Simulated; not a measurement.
## What moves the field gradients of Li2CO3?

Cell of run 1: a COD entry, taken as it stands.

Space group C2/c (No. 15); a = 8.3593, b = 4.9725, c = 6.1975 Å, β = 114.83°.

```
site  Wyckoff  site symmetry       x       y       z
  Li       8f              1  0.6965  0.9484  0.8344
   C       4e              2  0.5000  0.5657  0.2500
  O7       4e              2  0.5000  0.8213  0.2500
  O9       8f              1  0.1459  0.9365  0.3127
```

One atom of each set is listed; the run and its k-mesh use a cell of 12 atoms with edges of 4.86, 4.86, 6.20 Å.

Relaxed positions (PBE, cell held):

Li (0.6976, 0.9472, 0.8358)
C (0.5000, 0.5670, 0.2500)
O7 (0.5000, 0.8244, 0.2500)
O9 (0.1475, 0.9358, 0.3127)

All runs are DFT with the program (plane waves and PAW, scalar-relativistic unless spin–orbit coupling is named, Γ-centred meshes, Fermi–Dirac smearing where given) in this cell.

Run 1: PBE, atoms as given; 420 eV, 5×5×4 k-points, smearing 0.02 eV.
Run 2: PBE, atoms relaxed; 420 eV, 5×5×4 k-points, smearing 0.02 eV.
Run 3: r2SCAN, at the relaxed atoms; 500 eV, 5×5×4 k-points, smearing 0.02 eV.

```tsv
run	C V_zz (η)	O7 V_zz (η)	O9 V_zz (η)
1	2.69 (0.12)	-11.79 (0.96)	12.08 (0.93)
2	?	?	?
3	3.13 (0.13)	-12.42 (0.97)	12.94 (0.88)
```

V_zz in 10²¹ V/m²; 3 of the 4 sets of like atoms are followed.

(1) Estimate the row of run 2.

Results:

(1) C: 2.64 (0.14); O7: -11.94 (0.97); O9: 12.51 (0.88). It lies nearest to run 1, from whose tensors on these sites it differs by 0.43 at most (largest principal value of the difference, on O9). Taken one at a time, the functional (r2SCAN with its higher cutoff) moves the tensors on these sites by up to 0.50 (largest principal value of the change, on C), the positions of the atoms (as given or relaxed) by 0.43 (O9).

In runs 1, 3 the atoms aren't at the calculated equilibrium (largest force 0.99, 0.51 eV/Å).

Run times: 3 timed runs behind this (inputs of 12 atoms) took 11 to 35 s of wall time each, on one thread of Intel Xeon Platinum 8375C (Ice Lake). Launch command: `dft run input.yaml --threads 1 --pin off --max-ram 2560MiB --backend cpu --events-out ev --progress --plain --runs-dir out`. The hosts were shared, so the times are rough. The program was a development build.
